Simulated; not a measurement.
**Gd2CCl**

Method: PBE, scalar-relativistic; collinear spin; PAW, 420 eV, 10×10×10 k-mesh, Gaussian smearing of 0.05 eV; PAW files: the program's generated set soft_2.

```
C Cl Gd
1.0
     1.84842    1.06719    6.87606
    -1.84842    1.06719    6.87606
     0.00000   -2.13438    6.87606
C Cl Gd
1 1 2
Direct
  0.50000 0.50000 0.50000
  0.00000 0.00000 0.00000
  0.77012 0.77012 0.77012
  0.22988 0.22988 0.22988
```

The chain of runs began from a structure of the Materials Project database, expanded in volume; all values here are this work's own. Such entries can be computed or ordered models and not known phases.

Magnetic state: ferromagnetic, site spin moments C -0.11; Gd 6.91 μB.

The cell is relaxed to zero pressure at this level.

Path: Γ–T–H2 | H0–L–Γ–S0 | S2–F–Γ, with Γ = (0.000, 0.000, 0.000), T = (0.500, 0.500, 0.500), H2 = (0.817, 0.183, 0.500), H0 = (0.500, -0.183, 0.183), L = (0.500, 0.000, 0.000), S0 = (0.341, -0.341, 0.000), S2 = (0.659, 0.000, 0.341), F = (0.500, 0.000, 0.500) in reciprocal vectors of the calculation's cell.

Q: Is it a metal or an insulator, and if it has a gap, where are the band edges on this path?

A: A metal: bands cross the Fermi level.

Levels between -3 and 5 eV from the Fermi level at the path's named points:
```tsv
point	spin	below E_F (eV)	above E_F (eV)
Γ	up	-2.98 -1.68 -1.68	0.75 0.94 1.01 1.01 2.42 2.42 3.65 4.02 4.02 4.21
Γ	down	-2.93 -1.89 -1.89	0.14 0.41 0.55 0.57 0.57 0.67 0.67 0.70 0.77 0.77 0.85 0.86 0.96 0.96 1.38 1.93 1.93 1.98 3.32 3.32 4.52
T	up	-1.98 -1.98	1.02 1.33 1.33 1.52 3.16 3.16 3.55 3.55 3.60 4.03
T	down	-2.01 -2.01	0.25 0.50 0.51 0.58 0.58 0.64 0.70 0.70 0.72 0.72 0.80 0.80 0.85 0.86 1.63 2.35 2.35 2.55 4.06 4.06 4.43 4.59 4.59 4.59
H2 and H0	up	-2.45 -2.29 -1.62	0.61 0.69 2.11 2.24 3.40 3.60 4.80
H2 and H0	down	-2.07 -1.96 -1.50	0.39 0.46 0.49 0.62 0.63 0.64 0.67 0.69 0.69 0.76 0.78 0.79 0.80 0.85 1.54 1.79 3.00 3.09 4.29 4.52
L	up	-1.72 -1.69 -0.88	1.42 2.48 3.47 3.71 3.80 4.83
L	down	-1.63 -1.45 -0.04	0.28 0.55 0.59 0.63 0.66 0.68 0.71 0.73 0.73 0.77 0.78 0.81 0.81 0.82 2.11 3.30 4.16 4.57 4.73
S0 and S2	up	-2.38 -2.34 -1.63	0.62 0.81 1.94 2.25 3.30 3.78 4.53
S0 and S2	down	-2.01 -2.00 -1.51	0.40 0.47 0.48 0.62 0.63 0.64 0.68 0.68 0.69 0.76 0.77 0.80 0.80 0.85 1.56 1.86 2.94 3.01 4.18 4.71
F	up	-2.87 -1.59 -1.46 -1.45	1.50 2.83 3.28 3.86 4.02 4.02 4.52
F	down	-2.55 -1.51 -1.35 -0.70	0.46 0.57 0.58 0.62 0.63 0.69 0.72 0.73 0.73 0.74 0.78 0.79 0.81 1.00 2.35 3.48 4.18 4.57
```

Without a U the 4f levels of Gd lie too near the Fermi level, so their share of the states there, and what hangs on it, is overstated. Scalar-relativistic only: spin–orbit splittings of the heavy atoms' levels are missing. The run wasn't fully tested for a lower electronic state. Site moments are of spin, integrated over atomic spheres. The moments were started parallel, and the real magnetic order may be another.

The run behind this (4 atoms in its input, 2 SCF iterations) took 1.7 min of wall time on 2 threads of Arm Neoverse V2, with a peak memory of 1.5 GiB. Command: `dft run input.yaml --threads 2 --pin off --max-ram 2662MiB --backend cpu --events-out ev --progress --plain --runs-dir out`. The host was shared with other jobs. The program was a development build.
